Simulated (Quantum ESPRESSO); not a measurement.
Runs of Quantum ESPRESSO 7.5 on NbAgO3. The structure is cubic, space group Pm-3m (No. 221). The conventional cell has a = 4.024 Å, b = 4.024 Å, c = 4.024 Å, α = 90.00°, β = 90.00°, γ = 90.00°. Ag (site symmetry m-3m) is surrounded by 12 O at 2.85 Å. Around Nb (site symmetry m-3m) lie 6 O at 2.01 Å. O (site symmetry 4/mmm) is surrounded by 2 Nb at 2.01 Å. The cell comes from a database or a generator and needn't be the stable form of this composition.

```csv
level,potentials or basis,cutoff (eV),form of the LDA correlation,pressure (GPa)
PBEsol,PseudoDojo 0.4.1 SR PBEsol standard,1143,-,-10.5
WC,PseudoDojo 0.4.1 SR PBE standard,1143,-,(a)
LDA,PseudoDojo 0.4.1 SR LDA standard,1170,PW92,-15.2
BLYP,PseudoDojo 0.4.1 SR PBE standard,1143,-,1.2
AM05,PseudoDojo 0.4.1 SR PBE standard,1143,-,(b)
```

Alike in all rows: task dielectric tensor; no spin polarisation; cell as given; k mesh 6 × 6 × 6, shifted; smearing fermi-dirac 0.05 eV.

Fill in the values left out.

(a) -10.0; (b) -9.6.

Caveats: the cell is more than 3 GPa from zero pressure, which shifts response properties (some runs); the potentials were made for another functional, which shifts forces and pressure (some runs).

Timing: 5 timed runs behind this (inputs of 5 atoms) took 14 to 18 min of wall time each (median 16 min), on one thread of Intel Xeon at 2.5 GHz (Skylake/Cascade Lake). The hosts were shared with other jobs, which can slow a run.
